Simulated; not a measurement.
BeCo: how the free axis answers a strain

BeCo, Pm-3m, a = 2.573 Å. The structure is a COD entry; whether it is the stable form wasn't checked. The program: r2SCAN, PAW, 500 eV, Γ-centred 20×20×20 mesh on 2 atoms, Gaussian smearing 0.10 eV; collinear spin, largest moment 0.5 μB. Series: uniaxial strain along a, with b, c and atoms relaxed; x is the strain in per cent. y is the change of c in per cent of 2.573 Å.

| x (%) | y (%) |
| --- | --- |
| -3.0 | ? |
| -2.0 | 0.72 |
| -1.0 | 0.35 |
| 0.0 | 0.00 |
| 1.0 | -0.31 |
| 2.0 | -0.62 |
| 3.0 | -0.93 |

Question: Fit y = c1 x + c2 x² to the other rows, say what c1 measures, and predict the missing y.

Answer: Least squares on the rows shown. y = −0.3371 x + 0.01019 x². So −c1 = 0.337 is Poisson's ratio for this pair of axes. At x = -3.0 the fit asked for gives 1.10 %. The run gave 1.10 %, the same to the digits shown.

The state reached may not be the lowest one.

Wall times with 2 atoms in the input, where recorded: r2SCAN single point, 46 s; r2SCAN cell relaxation (6 runs), 5.4 to 7.9 min each. They ran on one thread of Arm Neoverse V1. Each time covers all that its run computed. The hosts were shared, so the times are rough. The program was a development build.
